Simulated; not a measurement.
# Te2Mo (P6_3/mmc): further runs

The runs below take Te2Mo through band structure, with RPBE, r2SCAN.

All numbers are computed with an electronic-structure code; they aren't measurements. Logs are shortened: lines on timing, memory, paths and dates and some standing lists are left out, and cuts for length are marked.

**Measured values to compare with.**

From “Broadband infrared study of pressure-tunable Fano resonance and metallization transition in 2H-MoTe2”, 2022, pmc:9569381, for a bulk crystal of Te2Mo at 300 K: band gap 0.88 ± 0.05 eV (indirect).

How close the calculation comes is told below.

## Step 1: The crystal as given

Symmetry: P6_3/mmc, No. 194, hexagonal system. Conventional cell: a = 3.518 Å, b = 3.518 Å, c = 13.974 Å, α = 90.00°, β = 90.00°, γ = 120.00°. Around Te (site symmetry 3m) lie 3 Mo at 2.72 Å. Around Mo (site symmetry -6m2) lie 6 Te at 2.72 Å.

## Step 2: Band structure, RPBE

File input.yaml:

```yaml
crystal:
  lattice:
    - [3.5182, 0.0, 0.0]
    - [-1.7591, 3.0468505756, 0.0]
    - [0.0, 0.0, 13.9736]
  atoms:
    - { symbol: Te, position: [0.6666666667, 0.3333333333, 0.379] }
    - { symbol: Te, position: [0.3333333333, 0.6666666667, 0.879] }
    - { symbol: Te, position: [0.6666666667, 0.3333333333, 0.121] }
    - { symbol: Te, position: [0.3333333333, 0.6666666667, 0.621] }
    - { symbol: Mo, position: [0.6666666667, 0.3333333333, 0.75] }
    - { symbol: Mo, position: [0.3333333333, 0.6666666667, 0.25] }
hamiltonian:
  xc: rpbe
  pseudopotentials: { kind: paw }
kpoints:
  mp_grid: { grid: [9, 9, 2] }
  band_path:
    path:
      - [[0.0, 0.0, 0.0], [0.5, 0.0, 0.0], [0.3333333333, 0.3333333333, 0.0], [0.0, 0.0, 0.0], [0.0, 0.0, 0.5], [0.5, 0.0, 0.5], [0.3333333333, 0.3333333333, 0.5], [0.0, 0.0, 0.5]]
      - [[0.5, 0.0, 0.5], [0.5, 0.0, 0.0]]
      - [[0.3333333333, 0.3333333333, 0.0], [0.3333333333, 0.3333333333, 0.5]]
    npoints: 14
scf:
  occupations: { method: fermi_dirac, width: 0.05 }
  n_extra_bands: 15
output:
  forces: true
  stress: true
  eigenvalues: true
  fatbands: false
```

Potentials or basis: built-in PAW.

The run is started by

```bash
$ dft run input.yaml --threads 2 --pin off --max-ram 5632MiB --backend cpu --events-out ev --progress --plain --runs-dir out
```

Standard output:

```text
Warning: RAYON_NUM_THREADS=2 ignored (pool sized by the plan → 2); use --threads N
scf.n_extra_bands = 15 over 46 filled bands (N_el = 92.0): the run solves 61 bands
Engine: dft, x86_64-unknown-linux-gnu
Pseudopotentials: kind: paw
Pseudopotential: Te, paw, valence charge 16, recommended cutoff 420 eV (normal), Te.paw
Pseudopotential: Mo, paw, valence charge 14, recommended cutoff 420 eV (normal), Mo.paw
Functional definition: RPBE
  parameter kappa = 0.804
  parameter beta = 0.06672455060314922
  exchange = rpbe_x(kappa = kappa, mu = beta*pi^2/3)
  correlation = pbe_c(beta = beta)
Crystal: 6 atoms, lattice volume = 149.789 Å³
Basis set: ecut = 420 eV, 2909 PW (Γ), exchange–correlation on 48×48×192 points (8 copies of the dense FFT grid, shifted against one another)
Bands: 61, of which v1, the nominal top of the filled ones, is band 46 counted from 1 (45 counted from 0)
Symmetry: 24 space group operations
Space group: P63/mmc (ITA 194), of the structure as read, at distance tolerance 5.3e-5 Å
k-points: 24 of 162
Non-local potential: Te, projectors of the file, l = 0: 2, l = 1: 2, l = 2: 2, l = 3: 2
Non-local potential: Mo, projectors of the file, l = 0: 3, l = 1: 2, l = 2: 2, l = 3: 1
PAW form: soft (Blöchl's): semilocal exchange-correlation on the pseudo side does not see the compensation charge
PAW frozen core: Te, regenerated for the run's functional, and the local potential with it (the file was generated under x = pbe(κ = 0.804, μ = 0.2195149727645171), c = pbe(β = 0.06672455060314922))
PAW frozen core: Mo, regenerated for the run's functional, and the local potential with it (the file was generated under x = pbe(κ = 0.804, μ = 0.2195149727645171), c = pbe(β = 0.06672455060314922))
PAW one-centre angular grid: Te, 590 points (default); XC on 64 Gauss nodes
PAW one-centre angular grid: Mo, 590 points (default); XC on 64 Gauss nodes
Initial density: superposition of atomic densities (neutral atoms: chi_scale 0, normalization atom), corrected by the library's trained network
Initial wavefunctions: pseudopotential atomic-orbital guess
Functional: x = rpbe, c = pbe(β = 0.06672455060314922)
SCF iter   1: F=—  HF=-37882.685945 eV  |F-HF|=—  |Δ(HF+E_count)|=         —  Δρ=4.52e-3  dr2=1.16e-2  ethr=1.77e-3  ⟨swp⟩=6.7  Hψ=5981  notcnv=0  defer=29
preconditioner: auto → Resta (q_TF=auto, 2.515 Å⁻¹)  ε∞=5.1  [insulator: Δε(μ)=0.813 eV  Ē_g=8.983 eV  σ=0.050 eV  W_gap=1.00  n_scr=52 (ndim 8)  ℏωp=18.2 eV  f_vac=0.021  D(μ)=0.00/eV (n_scr^D=0)  ε∞_Penn≈5.1]
SCF iter   2: F=—  HF=-37882.695421 eV  |F-HF|=—  |Δ(HF+E_count)|=   9.48e-3  Δρ=2.59e-3  dr2=3.73e-3  ethr=1.26e-5  ⟨swp⟩=2.0  Hψ=2233  notcnv=0  defer=97
SCF iter   3: F=—  HF=-37882.699907 eV  |F-HF|=—  |Δ(HF+E_count)|=   4.49e-3  Δρ=1.23e-3  dr2=2.02e-3  ethr=4.05e-6  ⟨swp⟩=2.0  Hψ=1690  notcnv=0  defer=97
SCF iter   4: F=—  HF=-37882.701063 eV  |F-HF|=—  |Δ(HF+E_count)|=   1.16e-3  Δρ=1.85e-4  dr2=7.51e-5  ethr=2.20e-6  ⟨swp⟩=2.0  Hψ=1695  notcnv=0  defer=97
SCF iter   5: F=—  HF=-37882.701175 eV  |F-HF|=—  |Δ(HF+E_count)|=   1.12e-4  Δρ=6.70e-5  dr2=7.63e-6  ethr=8.16e-8  ⟨swp⟩=2.0  Hψ=1753  notcnv=0  defer=97
SCF iter   6: F=—  HF=-37882.701189 eV  |F-HF|=—  |Δ(HF+E_count)|=   1.46e-5  Δρ=1.39e-5  dr2=6.47e-7  ethr=8.29e-9  ⟨swp⟩=2.0  Hψ=1755  notcnv=0  defer=97
SCF iter   7: F=-37882.701190 eV  HF=-37882.701190 eV  |F-HF|=1.56e-9  |Δ(HF+E_count)|=   3.37e-7  Δρ=3.63e-6  dr2=2.52e-8  ethr=1.09e-10  ⟨swp⟩=12.2  Hψ=7153  notcnv=0
SCF 1 converged in 7 iterations: F = -37882.701190 eV  dr2 = 2.52e-8
NSCF: frozen V_eff on 129 k-points
SCF converged after 7 iterations
Free energy (F): -37882.701190 eV
Harris-Foulkes:  -37882.701190 eV  (|F-HF|=1.56e-9)
Internal energy: -37882.701169 eV  (E = F + TS)
E sigma→0 (E₀):  -37882.701179 eV
Entropy (-TS):   -0.000021 eV (-0.003 meV/atom)
Fermi energy:    12.953379 eV
--- Per-component energies (eV) ---
  E_band       = -1136.865396
  E_kinetic    = 1608.610313
  E_local      = -7388.330227  (includes V_loc(G=0)·N_el)
  E_nonlocal   = -958.444526
  E_hartree    = 4141.862714
  E_xc         = -866.859547
  E_vxc        = -876.568232  (∫ρ·V_xc dr)
  E_paw        = -25102.579598  (= ΣΔE_a)
  E_vpaw       = -1805.848605  (= ΣTr[D̂ρ^β])
  E_aug_tail   = -0.000578  (compensation charges beyond the density's cutoff)
  E_ewald      = -9316.621616
  E_core_change = -0.338103  (= ΣΔE_core)
  E_smearing   = -0.000021  (= −TS)
  E_closure    = 0.000000  (closes the sum)
  Σ components = -37882.701190   (vs F -37882.701190, Δ=0.00e0)
--- Forces (eV/Å), atoms counted from 1 ---
  atom   1  Te    -0.00000000    -0.00000000     0.25859788
  atom   2  Te    -0.00000000     0.00000000     0.25859788
  atom   3  Te     0.00000000    -0.00000000    -0.25859788
  atom   4  Te     0.00000000     0.00000000    -0.25859788
  atom   5  Mo    -0.00000000    -0.00000000     0.00000000
  atom   6  Mo     0.00000000     0.00000000     0.00000000
  max |Σ_I F_I| component: 5.55e-17 eV/Å
--- Stress (GPa, compression-positive) ---
        4.595527      -0.000000       0.000000
       -0.000000       4.595527       0.000000
        0.000000       0.000000       5.469910
  P = ⅓ Tr σ = 4.8870 GPa (48.870 kbar)
--- Band table (eV; the first three rows and the last of 24) ---
  k-point 0: bands = ["-48.2491", "-48.2491", "-24.1812", "-24.1812", "-24.1808", "-24.1808", "-24.1701", "-24.1701", "-24.1698", "-24.1698", "-24.1142", "-24.1142", "-24.1126", "-24.1126", "-24.1033", "-24.1033", "-24.1019", "-24.1019", "-24.0919", "-24.0904", "-24.0829", "-24.0814", "-22.4124", "-22.4123", "-22.2697", "-22.2697", "-22.2697", "-22.2697", "-0.4474", "-0.1252", "0.4077", "0.9124", "6.6965", "7.9858", "9.4904", "10.7494", "10.7494", "10.7650", "10.7650", "11.5261", "11.5261", "11.5335", "11.5615", "11.5615", "12.2424", "12.5721", "15.4800", "15.4800", "15.6132", "15.6132", "15.7063", "15.7063", "15.9615", "15.9615", "18.3526", "18.7862", "19.7527", "20.2378", "20.9179", "21.4675", "21.4675"]
  k-point 1: bands = ["-48.2491", "-48.2491", "-24.1810", "-24.1810", "-24.1810", "-24.1810", "-24.1699", "-24.1699", "-24.1699", "-24.1699", "-24.1134", "-24.1134", "-24.1134", "-24.1134", "-24.1026", "-24.1026", "-24.1026", "-24.1026", "-24.0912", "-24.0912", "-24.0821", "-24.0821", "-22.4124", "-22.4124", "-22.2697", "-22.2697", "-22.2697", "-22.2697", "-0.3241", "-0.3241", "0.6945", "0.6945", "7.1940", "7.1940", "10.5588", "10.5588", "10.7570", "10.7570", "10.7570", "10.7570", "11.5439", "11.5439", "11.5439", "11.5439", "12.4894", "12.4894", "15.5180", "15.5180", "15.5180", "15.5180", "15.8620", "15.8620", "15.8620", "15.8620", "18.6538", "18.6538", "20.4653", "20.4653", "20.5575", "20.5575", "21.6770"]
  k-point 2: bands = ["-48.2481", "-48.2481", "-24.1800", "-24.1796", "-24.1784", "-24.1780", "-24.1719", "-24.1717", "-24.1676", "-24.1674", "-24.1152", "-24.1146", "-24.1136", "-24.1133", "-24.1066", "-24.1053", "-24.1036", "-24.1022", "-24.0906", "-24.0894", "-24.0814", "-24.0801", "-22.4043", "-22.4042", "-22.2862", "-22.2862", "-22.2727", "-22.2727", "-0.2733", "0.0463", "0.5367", "1.0251", "6.8882", "8.1661", "9.3974", "10.3624", "10.3989", "10.8851", "10.9120", "10.9512", "11.2977", "11.3454", "11.5045", "11.5754", "12.3861", "12.4538", "14.9815", "15.0014", "15.0171", "15.1154", "15.3179", "15.5612", "15.6329", "15.8034", "18.9606", "19.4500", "19.7917", "20.7030", "21.1000", "21.2426", "21.2969"]
  k-point 23: bands = ["-48.2388", "-48.2388", "-24.1846", "-24.1846", "-24.1631", "-24.1631", "-24.1580", "-24.1580", "-24.1575", "-24.1575", "-24.1330", "-24.1330", "-24.1214", "-24.1214", "-24.1084", "-24.1084", "-24.1083", "-24.1083", "-24.0839", "-24.0839", "-24.0695", "-24.0695", "-22.3846", "-22.3846", "-22.3419", "-22.3419", "-22.3355", "-22.3355", "2.0750", "2.0750", "2.2816", "2.2816", "7.7907", "7.7907", "7.9277", "7.9277", "8.5511", "8.5511", "8.9485", "8.9485", "9.8246", "9.8246", "10.5747", "10.5747", "12.3750", "12.3750", "13.5646", "13.5646", "14.2175", "14.2175", "14.9634", "14.9634", "16.2321", "16.2321", "17.5762", "17.5762", "18.4037", "18.4037", "19.9272", "19.9272", "21.4465"]
```

Wall time 39 s (2 threads of Intel Xeon at 2.50GHz (Skylake/Cascade Lake), shared host); peak memory 0.8 GiB.

What came out:

| Item | Value |
| --- | --- |
| Free energy | -37882.7012 eV |
| Pressure | 4.9 GPa |
| Largest force | 0.259 eV/Å |
| Band gap on the k mesh | 0.81 eV, indirect (least direct gap 1.04 eV) |
| Band gap along the path | 0.74 eV, indirect (least direct gap 1.04 eV) |

Forces on the atoms (eV/Å):
```
Te   0.000  0.000  0.259
Te   0.000  0.000  0.259
Te   0.000  0.000 -0.259
Te   0.000  0.000 -0.259
Mo   0.000  0.000  0.000
Mo   0.000  0.000  0.000
```

Stress tensor (GPa, compression positive):
```
4.60 0.00 0.00
0.00 4.60 0.00
0.00 0.00 5.47
```

Levels at the corners of the path, in eV from the valence-band top:
```csv
point,band 43,band 44,band 45,band 46,band 47,band 48,band 49,band 50
Γ,-1.01,-1.01,-0.33,0.00,2.91,2.91,3.04,3.04
M,-1.01,-0.95,-0.60,-0.31,1.27,1.33,1.48,1.80
K,-1.84,-1.84,-0.29,-0.06,0.99,0.99,1.19,2.18
Γ,-1.01,-1.01,-0.33,0.00,2.91,2.91,3.04,3.04
A,-1.03,-1.03,-0.08,-0.08,2.95,2.95,2.95,2.95
L,-0.96,-0.96,-0.46,-0.46,1.30,1.30,1.65,1.65
H,-2.00,-2.00,-0.20,-0.20,0.99,0.99,1.65,1.65
A,-1.03,-1.03,-0.08,-0.08,2.95,2.95,2.95,2.95
L,-0.96,-0.96,-0.46,-0.46,1.30,1.30,1.65,1.65
M,-1.01,-0.95,-0.60,-0.31,1.27,1.33,1.48,1.80
K,-1.84,-1.84,-0.29,-0.06,0.99,0.99,1.19,2.18
H,-2.00,-2.00,-0.20,-0.20,0.99,0.99,1.65,1.65
```

Caveat: the k mesh misses the band edges, so the gap on the mesh is wider than the one along the path; spin-orbit coupling is left out, which moves the levels of the heavy elements; this functional lacks dispersion, which binds the layers, so the pressure and a relaxed spacing across them are unreliable; the PAW data sets come from PBE, with cores solved anew for the run's functional, which leaves a small shift of forces and pressure.

## Step 3: Band structure, r2SCAN

Changes to input.yaml since step 2:

```diff
@@ -13,3 +13,3 @@
 hamiltonian:
-  xc: rpbe
+  xc: r2scan
   pseudopotentials: { kind: paw }
```

Potentials or basis: built-in PAW.

The run is started by

```bash
$ dft run input.yaml --threads 2 --pin off --max-ram 5632MiB --backend cpu --events-out ev --progress --plain --runs-dir out
```

Standard output:

```text
Warning: RAYON_NUM_THREADS=2 ignored (pool sized by the plan → 2); use --threads N
[... 78 lines left out ...]
  k-point 2: bands = ["-50.4084", "-50.4084", "-25.2372", "-25.2368", "-25.2360", "-25.2355", "-25.2240", "-25.2236", "-25.2181", "-25.2178", "-25.1668", "-25.1663", "-25.1650", "-25.1648", "-25.1565", "-25.1549", "-25.1524", "-25.1507", "-25.1377", "-25.1364", "-25.1273", "-25.1258", "-23.8264", "-23.8264", "-23.7016", "-23.7016", "-23.6864", "-23.6863", "-1.0337", "-0.7036", "-0.1606", "0.3503", "6.4205", "7.7606", "9.0448", "10.0457", "10.0840", "10.5816", "10.6109", "10.6411", "11.0059", "11.0568", "11.2212", "11.3572", "12.1898", "12.1927", "14.9294", "14.9445", "14.9735", "15.0614", "15.2395", "15.4914", "15.5646", "15.7408", "19.2980", "19.8093", "20.1016", "21.0647", "21.3710", "21.5650", "21.5759"]
  k-point 23: bands = ["-50.3979", "-50.3979", "-25.2521", "-25.2521", "-25.2207", "-25.2207", "-25.2074", "-25.2074", "-25.2066", "-25.2066", "-25.1882", "-25.1882", "-25.1718", "-25.1718", "-25.1577", "-25.1577", "-25.1576", "-25.1576", "-25.1321", "-25.1321", "-25.1138", "-25.1138", "-23.8141", "-23.8141", "-23.7577", "-23.7577", "-23.7366", "-23.7366", "1.4522", "1.4522", "1.6735", "1.6735", "7.3700", "7.3700", "7.4835", "7.4835", "8.1778", "8.1778", "8.5568", "8.5568", "9.4613", "9.4613", "10.2336", "10.2336", "12.1851", "12.1851", "13.4546", "13.4546", "14.1317", "14.1317", "14.9101", "14.9101", "16.2905", "16.2905", "17.6269", "17.6269", "18.5673", "18.5673", "20.2023", "20.2023", "21.7076"]
```

Wall time 82 s (2 threads of Intel Xeon at 2.50GHz (Skylake/Cascade Lake), shared host); peak memory 1.1 GiB.

Results:

| Quantity | Value |
| --- | --- |
| Free energy | -37916.2259 eV |
| Pressure | 2.2 GPa |
| Largest force | 0.078 eV/Å |
| Band gap on the k mesh | 0.89 eV, indirect (least direct gap 1.13 eV) |
| Band gap along the path | 0.82 eV, indirect (least direct gap 1.13 eV) |

Forces in eV/Å, atoms in the order of the input:
```
Te   0.000  0.000 -0.078
Te   0.000  0.000 -0.078
Te   0.000  0.000  0.078
Te   0.000  0.000  0.078
Mo   0.000  0.000  0.000
Mo   0.000  0.000  0.000
```

Stress tensor (GPa, compression positive):
```
2.47 0.00 0.00
0.00 2.47 0.00
0.00 0.00 1.77
```

Levels at the corners of the path, in eV from the valence-band top:
```tsv
point	band 42	band 43	band 44	band 45	band 46	band 47	band 48	band 49	band 50	band 51
Γ	-1.10	-1.10	-1.07	-0.42	0.00	3.02	3.02	3.15	3.15	3.26
M	-1.96	-1.05	-1.00	-0.71	-0.41	1.35	1.41	1.58	1.91	2.87
K	-3.32	-1.99	-1.99	-0.30	-0.07	1.06	1.06	1.28	2.30	2.46
Γ	-1.10	-1.10	-1.07	-0.42	0.00	3.02	3.02	3.15	3.15	3.26
A	-1.12	-1.12	-1.12	-0.10	-0.10	3.06	3.06	3.06	3.06	3.42
L	-2.07	-1.01	-1.01	-0.56	-0.56	1.38	1.38	1.76	1.76	3.31
H	-2.93	-2.15	-2.15	-0.20	-0.20	1.07	1.07	1.75	1.75	2.52
A	-1.12	-1.12	-1.12	-0.10	-0.10	3.06	3.06	3.06	3.06	3.42
L	-2.07	-1.01	-1.01	-0.56	-0.56	1.38	1.38	1.76	1.76	3.31
M	-1.96	-1.05	-1.00	-0.71	-0.41	1.35	1.41	1.58	1.91	2.87
K	-3.32	-1.99	-1.99	-0.30	-0.07	1.06	1.06	1.28	2.30	2.46
H	-2.93	-2.15	-2.15	-0.20	-0.20	1.07	1.07	1.75	1.75	2.52
```

Caveat: the k mesh misses the band edges, so the gap on the mesh is wider than the one along the path; spin-orbit coupling is left out, which moves the levels of the heavy elements; the PAW data sets come from PBE, with cores solved anew for the run's functional, which leaves a small shift of forces and pressure.

(Continued in part 2 of 2.)
